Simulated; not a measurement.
Input of a run:

Contents of input.yaml:

```yaml
crystal:
  lattice:
    - [2.671606, 0.0, 0.0]
    - [0.0, 2.671606, 0.0]
    - [0.0, 0.0, 2.131882]
  atoms:
    - { symbol: O, position: [0.5, 0.5, 0.5] }
    - { symbol: Li, position: [0.0, 0.0, 0.0] }
kpoints:
  mp_grid: { grid: [7, 7, 9] }
scf:
  occupations: { method: gaussian, width: 0.1 }
hamiltonian:
  xc: pbesol
  pseudopotentials: { kind: all_electron, lapw: { basis_error: 0.001 } }
output:
  forces: true
  stress: true
elastic:
  mode: relaxed_ion
  stencil: two_point
```

Potentials or basis: all-electron LAPW, scalar-relativistic.

Launch:

```console
$ dft run input.yaml --threads 1 --pin off --max-ram 3072MiB --backend cpu --events-out ev --progress --plain --runs-dir out
```

(1) What does it give for the Voigt bulk modulus?

(2) Predict the band gap on the k mesh.

(3) Estimate the pressure.

Answers

(1) 83 GPa.

(2) none (metal or under the smearing width).

(3) -5.7 GPa.

Caveat: a metal's response needs a denser mesh; the cell is more than 3 GPa from zero pressure, which shifts response properties; the elastic tensor has a negative eigenvalue, so either the cell is unstable as it stands or the mesh is too thin; an odd number of electrons without spin polarisation forces a metal; a magnetic or distorted state may lie lower.

A run of the PBEsol elastic-constant calculation behind this (2 atoms in its input) needed 42 s (wall time) on one thread of Arm Neoverse V1, with a peak memory of 0.31 GiB. The host was shared, and the program was a development build.
